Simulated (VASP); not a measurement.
# NiH (Fm-3m) in VASP: a series of runs, part 2 of 2

VASP 6.6.1. The steps go on from the part before.

## Step 3: Hyperfine couplings, PBEsol+U, collinear spin, random start

INCAR reads:

```
ALGO = Normal ; EDIFF = 1E-6
ENCUT = 520 ; GGA = PS
ISIF = 2 ; ISMEAR = -1
ISPIN = 2 ; LASPH = T
LCHARG = F ; LDAU = T
LDAUJ = 1 0 ; LDAUL = 2 -1
LDAUPRINT = 1 ; LDAUTYPE = 2
LDAUU = 2 0 ; LHYPERFINE = T
LMAXMIX = 4 ; LORBIT = 11
LREAL = F ; LWAVE = F
MAGMOM = -0.29 0 ; NELM = 150
PREC = Accurate ; SIGMA = 0.05
```

KPOINTS reads:

```
k-points
0
Gamma
  12 12 12
```

POSCAR reads:

```
NiH
2.6003
    0.000000000000      0.707099659924      0.707099659924
    0.707099659924      0.000000000000      0.707099659924
    0.707099659924      0.707099659924      0.000000000000
Ni H
1 1
Direct
    0.0000000000      0.0000000000      0.0000000000
    0.5000000000      0.5000000000      0.5000000000
```

Potentials or basis: VASP PAW PBE potentials, release 64 (Ni, H).

On the command line:

```sh
$ cat potpaw_PBE.64/Ni/POTCAR potpaw_PBE.64/H/POTCAR > POTCAR
$ mpirun -np 1 vasp_std > vasp.out
```

OUTCAR:

```text
EDIFF = 1E-6
   ENCUT = 520
   GGA = PS
   ISIF = 2
   ISMEAR = -1
   ISPIN = 2
   LASPH = T
   LORBIT = 11
   LREAL = F
   NELM = 150
   PREC = Accurate

 ion  position               nearest neighbor table
   1  0.000  0.000  0.000-   2 1.84   2 1.84   2 1.84   2 1.84   2 1.84   2 1.84
   2  0.500  0.500  0.500-   1 1.84   1 1.84   1 1.84   1 1.84   1 1.84   1 1.84

  LATTYP: Found a face centered cubic cell.
 ALAT       =     3.6773424914

  Lattice vectors:

 A1 = (   0.0000000000,   1.8386712457,   1.8386712457)
 A2 = (   1.8386712457,   0.0000000000,   1.8386712457)
 A3 = (   1.8386712457,   1.8386712457,   0.0000000000)

Analysis of symmetry for initial positions (statically):
=====================================================================
 Subroutine PRICEL returns:
 Original cell was already a primitive cell.

 Routine SETGRP: Setting up the symmetry group for a
 face centered cubic supercell.

 Subroutine GETGRP returns: Found 48 space group operations
 (whereof 48 operations were pure point group operations)
 out of a pool of 48 trial point group operations.

The static configuration has the point symmetry O_h .

Analysis of symmetry for dynamics (positions and initial velocities):
=====================================================================
 Subroutine PRICEL returns:
 Original cell was already a primitive cell.

 Routine SETGRP: Setting up the symmetry group for a
 face centered cubic supercell.

 Subroutine GETGRP returns: Found 48 space group operations
 (whereof 48 operations were pure point group operations)
 out of a pool of 48 trial point group operations.

The dynamic configuration has the point symmetry O_h .

Analysis of structural, dynamic, and magnetic symmetry:
=====================================================================
 Subroutine PRICEL returns:
 Original cell was already a primitive cell.

 Routine SETGRP: Setting up the symmetry group for a
 face centered cubic supercell.

 Subroutine GETGRP returns: Found 48 space group operations
 (whereof 48 operations were pure point group operations)
 out of a pool of 48 trial point group operations.

The overall configuration has the point symmetry O_h .

 Subroutine INISYM returns: Found 48 space group operations
 (whereof 48 operations are pure point group operations),
 and found     1 'primitive' translations
[... 192 lines left out ...]

 occupancies and eigenvectors

  o =  0.8419  v =  0.0000  0.0000  0.0000  0.0000  0.0000  0.0000 -0.0000 -1.0000 -0.0000 -0.0046      0.0000  0.0000  0.0000  0.0000  0.0000  0.0000  0.0000  0.0000  0.0000  0.0000
  o =  0.8419  v =  0.0000  0.0000  0.0000  0.0000  0.0000  0.0000  0.0000 -0.0046  0.0000  1.0000      0.0000  0.0000  0.0000  0.0000  0.0000  0.0000  0.0000  0.0000  0.0000  0.0000
  o =  0.8420  v =  0.0000  0.0000  1.0000  0.0000 -0.0025  0.0000  0.0000  0.0000  0.0000  0.0000      0.0000  0.0000  0.0000  0.0000  0.0000  0.0000  0.0000  0.0000  0.0000  0.0000
  o =  0.8420  v =  0.0000 -0.0000  0.0025 -0.0000  1.0000  0.0000  0.0000  0.0000  0.0000  0.0000      0.0000  0.0000  0.0000  0.0000  0.0000  0.0000  0.0000  0.0000  0.0000  0.0000
  o =  0.8696  v =  0.0000  0.0000  0.0000  0.0000  0.0000  0.0000  0.9634 -0.0000  0.2681 -0.0000      0.0000  0.0000  0.0000  0.0000  0.0000  0.0000  0.0000  0.0000  0.0000  0.0000
  o =  0.8696  v =  0.0000  0.0000  0.0000  0.0000  0.0000  1.0000  0.0000  0.0000  0.0000  0.0000      0.0000  0.0000  0.0000  0.0000  0.0000  0.0000  0.0000  0.0000  0.0000  0.0000
  o =  0.8696  v =  0.0000  0.0000  0.0000  0.0000  0.0000  0.0000  0.2681  0.0000 -0.9634 -0.0000      0.0000  0.0000  0.0000  0.0000  0.0000  0.0000  0.0000  0.0000  0.0000  0.0000
  o =  0.8696  v =  1.0000  0.0000  0.0000  0.0000  0.0000  0.0000  0.0000  0.0000  0.0000  0.0000      0.0000  0.0000  0.0000  0.0000  0.0000  0.0000  0.0000  0.0000  0.0000  0.0000
  o =  0.8696  v =  0.0000  0.6944  0.0000 -0.7196 -0.0000  0.0000  0.0000  0.0000  0.0000  0.0000      0.0000  0.0000  0.0000  0.0000  0.0000  0.0000  0.0000  0.0000  0.0000  0.0000
  o =  0.8696  v =  0.0000 -0.7196  0.0000 -0.6944 -0.0000  0.0000  0.0000  0.0000  0.0000  0.0000      0.0000  0.0000  0.0000  0.0000  0.0000  0.0000  0.0000  0.0000  0.0000  0.0000

 number of electron      11.0000008 magnetization       0.0000300

 Free energy of the ion-electron system (eV)
  ---------------------------------------------------
  ext. energy  EPLUGINS =         0.00000000
  ---------------------------------------------------
  free energy    TOTEN  =        -9.07638189 eV

  energy without entropy =       -9.07009781  energy(sigma->0) =       -9.07323985

 E-fermi :   9.2324     XC(G=0): -13.4771

 val. band max:        9.1475201728   @ k =  -0.3333   0.1667   0.0000
 cond. band min:       9.2834933172   @ k =  -0.2500   0.2500   0.0833
 fundamental gap:      0.1359731443
 Fermi energy:         9.2324373679

------------------------ aborting loop because EDIFF is reached ----------------------------------------

  FORCE on cell =-STRESS in cart. coord.  units (eV):
  Direction    XX          YY          ZZ          XY          YZ          ZX
  --------------------------------------------------------------------------------------
  -------------------------------------------------------------------------------------
  Total       -0.3318355     -0.3318355     -0.3318355     -0.0000000      0.0000000      0.0000000
  in kB      -42.7652624    -42.7652624    -42.7652624     -0.0000000      0.0000000      0.0000000
  external PRESSURE =     -42.7652624 kB  Pullay stress =       0.0000000 kB

 VOLUME and BASIS-vectors are now :
 -----------------------------------------------------------------------------
  energy-cutoff  :      520.00
  volume of cell :       12.43
      direct lattice vectors                 reciprocal lattice vectors
     0.000000000  1.838671246  1.838671246    -0.271935508  0.271935508  0.271935508
     1.838671246  0.000000000  1.838671246     0.271935508 -0.271935508  0.271935508
     1.838671246  1.838671246  0.000000000     0.271935508  0.271935508 -0.271935508

 POSITION                                       TOTAL-FORCE (eV/Angst)
 -----------------------------------------------------------------------------------
      0.00000      0.00000      0.00000         0.000000     -0.000000     -0.000000
      1.83867      1.83867      1.83867        -0.000000      0.000000      0.000000
 -----------------------------------------------------------------------------------
    total drift:                                0.000000     -0.000000     -0.000000

  FREE ENERGIE OF THE ION-ELECTRON SYSTEM (eV)
  ---------------------------------------------------
  free  energy   TOTEN  =        -9.0763818918 eV

  energy  without entropy=       -9.0700978057  energy(sigma->0) =       -9.07323985

 Fermi contact (isotropic) hyperfine coupling parameter (MHz)
 -------------------------------------------------------------
  ion      A_pw      A_1PS     A_1AE     A_1c      A_tot
 -------------------------------------------------------------
   1      -0.002    -0.003     0.008     0.003     0.009
   2      -0.000    -0.000    -0.000     0.000    -0.001
 -------------------------------------------------------------

 Dipolar hyperfine coupling parameters (MHz)
 ---------------------------------------------------------------------
  ion      A_xx      A_yy      A_zz      A_xy      A_xz      A_yz
 ---------------------------------------------------------------------
   1       0.000     0.000    -0.000    -0.000    -0.000    -0.000
   2       0.000     0.000    -0.000    -0.000    -0.000    -0.000
 ---------------------------------------------------------------------

 Total hyperfine coupling parameters after diagonalization (MHz)
 (convention: |A_zz| > |A_xx| > |A_yy|)
 ----------------------------------------------------------------------
  ion      A_xx      A_yy      A_zz     asymmetry (A_yy - A_xx)/ A_zz
 ----------------------------------------------------------------------
   1       0.009     0.009     0.009      -0.001
   2      -0.001    -0.001    -0.001      -0.000
 ---------------------------------------------------------------------

 total charge

# of ion       s       p       d       tot
------------------------------------------
    1        0.412   0.534   8.554   9.499
    2        0.487   0.037   0.000   0.524
--------------------------------------------------
tot          0.899   0.571   8.554  10.023

 magnetization (x)

# of ion       s       p       d       tot
------------------------------------------
    1       -0.000  -0.000   0.000   0.000
    2        0.000   0.000   0.000   0.000
--------------------------------------------------
tot         -0.000  -0.000   0.000   0.000
```

stdout:

```text
POSCAR found type information on POSCAR NiH
 POSCAR found :  2 types and       2 ions
 scaLAPACK will be used
 -----------------------------------------------------------------------------
|                                                                             |
|                                                                             |
|     You enforced a specific xc type in the INCAR file but a different       |
|     I HOPE YOU KNOW WHAT YOU ARE DOING!                                     |
|                                                                             |
 -----------------------------------------------------------------------------

 LDA part: xc-table for (Slater+PW92), standard interpolation
 POSCAR, INCAR and KPOINTS ok, starting setup
 FFT: planning ... GRIDC
 FFT: planning ... GRID_SOFT
 FFT: planning ... GRID
 WAVECAR not read
 entering main loop
```

Wall time 36 s (1 thread of Intel Xeon Platinum 8488C (Sapphire Rapids), shared host); peak memory 0.13 GiB.

Results:

```
Free energy                                           : -9.0764 eV
Pressure                                              : -4.3 GPa
Band gap on the k mesh                                : none (metal or under the smearing width)
Net moment                                            : 0.00 μB per cell
Valence electrons inside the program's atomic spheres : Ni 9.50; H 0.52
```

Eigenvalues of the final occupation matrices:
| site | spin | trace | eigenvalues |
| --- | --- | --- | --- |
| site 1 d | 1 | 4.29 | 0.84 0.84 0.87 0.87 0.87 |
| site 1 d | 2 | 4.29 | 0.84 0.84 0.87 0.87 0.87 |

Hyperfine coupling, principal values (MHz):
| atom | values |
| --- | --- |
| 1 Ni | 0.0, 0.0, 0.0 |
| 2 H | 0.0, 0.0, 0.0 |

Caveat: the PAW data sets were made with another functional, which shifts forces and pressure a little; the U is typed as a test and isn't derived for this compound. The state reached can hang on the start; a lower one may exist.

## Step 4: For comparison

An earlier run on the cell as given: functional PBE; potentials or basis VASP PAW PBE potentials, release 64 (Ni, H); cutoff 520 eV; k mesh 12 × 12 × 12; occupations fermi-dirac, width 0.05 eV; collinear spin, ferromagnetic start; starting moments [1.0, 0.0] μB.

* Pressure: 7.9 GPa
* Band gap on the k mesh: none (metal or under the smearing width)
* Net moment: 0.00 μB per cell
* Valence electrons inside the program's atomic spheres: Ni 9.46; H 0.54

## Step 5: Overview

```tsv
task	level	potentials or basis	spin	U	cutoff (eV)	smearing	supercell matrix	k mesh for the DOS	occupations for the DOS	LDAUTYPE	hund's J	gap on the mesh (eV)	pressure (GPa)	moment (μB)
density of states	LDA	VASP PAW LDA potentials, release 64 (Ni, H_s)	non-collinear, antiferromagnetic start	-	400	gaussian 0.05 eV	[1, 0, 0, 0, 1, 0, 0, 0, 2]	18 × 18 × 18	tetrahedron	-	-	-	-	0.00
hyperfine couplings	PBEsol+U	VASP PAW PBE potentials, release 64 (Ni, H)	collinear, random start	Ni d U = 2 eV, J = 1.0 eV	520	fermi-dirac 0.05 eV	-	-	-	2	1	none	-4.3	0.00
single point	PBE	VASP PAW PBE potentials, release 64 (Ni, H)	collinear, ferromagnetic start	-	520	fermi-dirac 0.05 eV	-	-	-	-	-	none	7.9	0.00
```

Alike in all rows: cell as given; k mesh 12 × 12 × 12.

Caveats: tetrahedron occupations give inexact forces and stress in metals (some runs); the PAW data sets were made with another functional, which shifts forces and pressure a little (some runs); the U is typed as a test and isn't derived for this compound (some runs).

Total energies depend on the potentials used, so only differences within one code and one set of settings carry meaning.
